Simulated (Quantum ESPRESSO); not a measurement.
Runs of Quantum ESPRESSO 7.5 on CSO. The structure is trigonal, space group R3m (No. 160). The conventional cell has a = 6.588 Å, b = 6.588 Å, c = 6.071 Å, α = 90.00°, β = 90.00°, γ = 120.00°. Around S (site symmetry 3m) lie 1 C at 1.56 Å. O (site symmetry 3m) is surrounded by 1 C at 1.18 Å. C (site symmetry 3m) is surrounded by 1 O at 1.18 Å. The cell comes from a database or a generator and needn't be the stable form of this composition.

```csv
task,level,potentials or basis,cell,form of the LDA correlation,gap on the mesh (eV),pressure (GPa),V0 of scaled cells (Å³/atom),B0 (GPa),largest force (eV/Å)
band structure,PBEsol,GBRV 1.5 PBEsol,as given,-,4.91,-0.5,-,-,(b)
single point,PBEsol,GBRV 1.5 PBEsol,"atoms moved at random, drawn with an rms of 0.05 Å",-,4.66,-1.9,-,-,1.58
equation of state,LDA,GBRV 1.5 LDA,as given,PZ81,-,-,(c),69,-
band structure,LDA,GBRV 1.5 LDA,as given,PZ81,4.79,-2.2,-,-,1.10
equation of state,PBEsol,GBRV 1.5 PBEsol,as given,-,-,-,(a),65,-
```

Alike in all rows: no spin polarisation; k mesh 7 × 7 × 7; cutoff (eV) 612; smearing fermi-dirac 0.05 eV.

**Question.** Fill in the values left out.

**Answer.** (a) 25.18; (b) 0.64; (c) 24.53.

Caveats: the cell was scaled at fixed shape and fractional positions, which overstates the stiffness of a crystal with free parameters, most of all of layers and chains (some runs); an odd mesh through Γ misses points on the zone boundary, where band edges often lie (some runs); forces of over 1 eV/Å show positions far from the minimum, so gaps and moduli don't describe the material at rest (some runs).

Wall times with 3 atoms in the input: PBEsol band structure, 32 s; LDA band structure, 33 s; PBEsol single point, 54 s; LDA equation of state, 2.2 min; PBEsol equation of state, 2.2 min. They ran on 2 MPI ranks of Arm Neoverse V1 or Arm Neoverse V2. Launch command of the longest: `OMP_NUM_THREADS=1 mpirun -n 2 pw.x -nk 2 -in pw.in > pw.out`. The times give a sense of scale, and aren't a controlled comparison. The hosts were shared with other jobs, which can slow a run.
